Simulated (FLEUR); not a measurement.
CeO2 under changes of volume

One of the cells (13.175 Å³/atom); the others are scaled copies at fixed shape and fractional positions:

```
Ce O
1.0
     0.00000    2.70365    2.70365
     2.70365    0.00000    2.70365
     2.70365    2.70365    0.00000
Ce O
1 2
Direct
  0.00000 0.00000 0.00000
  0.75000 0.75000 0.75000
  0.25000 0.25000 0.25000
```

| Property | Result |
| --- | --- |
| Program | FLEUR MaX-R8.1 (later development tree) |
| Functional | SCAN |
| Potentials or basis | all-electron |
| Basis | FLAPW |
| Kmax | 4.59 1/bohr |
| k mesh | 9 × 9 × 9 |
| Occupations | fermi-dirac, width 0.05 eV |
| Spin | collinear spin, ferromagnetic start |
| Starting moments | [1.0, 0.0, 0.0] μB |

```tsv
volume (Å³/atom)	energy over the lowest point (meV/atom)	gap on the mesh (eV)
12.385	?	?
12.648	21.51	2.57
13.175	0.00	2.42
13.702	5.29	2.27
13.966	16.20	2.20
```

Question: What does the run at 12.385 Å³/atom give?

Answer: Energy over the lowest point 44.67 meV/atom; gap on the mesh 2.64 eV.

Worked out: A Birch-Murnaghan fit of order 2 (a polynomial in V^(-2/3)) to the other rows has its minimum at 13.32 Å³/atom with B0 = V·E''(V) = 193 GPa. It gives 43.92 meV/atom at 12.385 Å³/atom, against the run's 44.67. A straight line through the other rows of the gap, of slope -3.74 eV per unit of ln V, extrapolates to 2.65 eV, against the run's 2.64.

Energies are extrapolated to zero smearing.

Caveats: the magnetic or orbital state may not be the lowest; the meta-GGA is that of a development version, with a GGA for the radial functions and cores and without core tails; spin-orbit coupling is left out, which moves the levels of the heavy elements; an odd mesh through Γ misses points on the zone boundary, where band edges often lie; without U or exact exchange the f levels are misplaced, which can shift volumes.

Cost: 5 timed runs behind this (SCAN equation of state; inputs of 3 atoms) needed 3.5 to 5.1 min of wall time each (median 4.2 min), on one thread of Arm Neoverse V1. Launch command: `inpgen -f crystal.txt -profile fastHighL; fleur_MPI`. The hosts were shared with other jobs, which can slow a run.
